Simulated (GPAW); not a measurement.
SnO2 (Cassiterite):

```
Sn O
1.0
     4.73800    0.00000    0.00000
     0.00000    4.73800    0.00000
     0.00000    0.00000    3.18650
Sn O
2 4
Cartesian
  2.3690 2.3690 1.5933
  0.0000 0.0000 0.0000
  3.8240 0.9140 1.5933
  3.2830 3.2830 0.0000
  0.9140 3.8240 1.5933
  1.4550 1.4550 0.0000
```

```yaml
Program: GPAW 26.7.0
Task: relaxation of cell and atoms
Functional: BLYP
Dispersion: D3
Potentials_or_basis: PAW data sets generated in the run's folder for this functional
Cutoff: 800 eV
Basis: pw
k_mesh: 4 × 4 × 5
Occupations: fermi-dirac, width 0.05 eV
Spin: no spin polarisation
```

At the start: pressure 9.3 GPa; volume 11.92 Å³/atom.

Q: Where does the relaxation end?

A: Over 11 steps the energy falls by 16.8 meV/atom and the volume is 12.46 Å³/atom (+4.5 %); space group P4_2/mnm (No. 136, to 0.05 Å).

The path:
| step | energy change (eV) | largest force (eV/Å) | pressure (GPa) | volume (Å³) |
| --- | --- | --- | --- | --- |
| 1 | 0.0000 | 0.3449 | 9.29 | 71.53 |
| 2 | -0.0252 | 0.2083 | 8.01 | 71.89 |
| 3 | -0.0831 | 0.2339 | 2.74 | 73.56 |
| 4 | -0.0899 | 0.2373 | 1.60 | 74.00 |
| 5 | -0.0986 | 0.1323 | -0.02 | 74.70 |
| 6 | -0.1004 | 0.0392 | -0.20 | 74.82 |
| 7 | -0.1006 | 0.0009 | -0.05 | 74.78 |
| 8 | -0.1007 | 0.0103 | 0.03 | 74.76 |
| 9 | -0.1007 | 0.0168 | 0.14 | 74.72 |
| 10 | -0.1009 | 0.0201 | 0.21 | 74.71 |
| 11 | -0.1011 | 0.0139 | 0.16 | 74.75 |

Final structure:
```
Sn O
1.0
     4.81167    0.00000    0.00000
     0.00000    4.81167    0.00000
     0.00000    0.00000    3.22856
Sn O
2 4
Cartesian
  2.4058 2.4058 1.6143
  0.0000 0.0000 0.0000
  3.8778 0.9338 1.6143
  3.3397 3.3397 0.0000
  0.9338 3.8778 1.6143
  1.4720 1.4720 0.0000
```

Caveat: the k mesh is coarse; the real-space grid changes only in steps as the cell moves.

Timing: the BLYP+D3 cell relaxation behind this (6 atoms in its input) took 7.4 min of wall time on one thread of Arm Neoverse V1. The host was shared with other jobs, which can slow a run.
